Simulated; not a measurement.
ScCu: one input, then a changed one

The cell is COD entry 1523972, as deposited and not checked against the literature; nothing was relaxed.

First run: DFT, PBE, all-electron LAPW, scalar-relativistic.

Command: `dft run input.yaml --threads 1 --pin off --max-ram 2048MiB --backend cpu --events-out ev --progress --plain --runs-dir out` The run took 5.6 s on 1 thread of AMD EPYC 7R43 64-Core Processor (Zen 3) (shared host), peak memory 0.31 GiB.

```yaml
crystal:
  lattice:
    - [3.256, 0.0, 0.0]
    - [0.0, 3.256, 0.0]
    - [0.0, 0.0, 3.256]
  atoms:
    - { symbol: Sc, position: [0.5, 0.5, 0.5] }
    - { symbol: Cu, position: [0.0, 0.0, 0.0] }
kpoints:
  mp_grid: { grid: [6, 6, 6] }
scf:
  occupations: { method: fermi_dirac, width: 0.05 }
hamiltonian:
  xc: pbe
  pseudopotentials: { kind: all_electron, lapw: { basis_error: 0.0005 } }
output:
  forces: true
  stress: true
  eigenvalues: true
```

Result: converged; pressure 0.38 GPa; no gap on the k mesh; 11 SCF iterations.

The input is then changed:

```diff
@@ -11,4 +11,5 @@
 scf:
   occupations: { method: fermi_dirac, width: 0.05 }
+  n_extra_bands: 32
 hamiltonian:
   xc: pbe
```

What does the second run give?

It converged; energy at zero smearing 0.0 meV/atom from the first run; pressure 0.38 GPa; no gap on the k mesh; 11 SCF iterations.
